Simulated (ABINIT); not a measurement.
A run of ABINIT 10.8.3 (patched build) is set up as follows.

Contents of run.abi:

```
# Pseudopotentials
pp_dirpath "./"
pseudos "Sn.upf, Se.upf, S.upf"

# Structure
acell 7.105753295 7.1057532949 12.0262643192
rprim
     1.0000000000     0.0000000000     0.0000000000
    -0.5000000000     0.8660254038     0.0000000000
     0.0000000000     0.0000000000     1.0000000000
ntypat 3
znucl 50 34 16
natom 3
typat 1 2 3
xcart
    -0.0000000004     4.1025085778     0.0919535386
     0.0000000000     0.0000000000     9.1124255478
     3.5528766478     2.0512542886     2.8218972591

# Plane-wave basis
ecut 39.0

# k points
kptopt 1
ngkpt 6 6 3
nshiftk 1
shiftk 0.0 0.0 0.0

# Exchange and correlation
ixc -116133

# Bands and occupations
nband 22
occopt 3
tsmear 0.05 eV

# SCF cycle
nstep 100
tolvrs 1.0e-10

# Output
iomode 3
prtwf 0
prtden 0
prteig 0
prtebands 0
enunit 1
```

Potentials or basis: PseudoDojo NC SR PBEsol v0.4.1 standard.

Launch:

```console
$ abinit run.abi > log 2>&1
```

(1) What does it give for the pressure?

(2) Predict the largest force.

## Answers

(1) -0.6 GPa.

(2) 0.068 eV/Å.

Caveat: this functional lacks dispersion, which binds the layers, so the pressure and a relaxed spacing across them are unreliable.

Cost: the PBEsol single point behind this (3 atoms in its input) took 1.9 min on one thread of Arm Neoverse V1. The host was shared with other jobs.
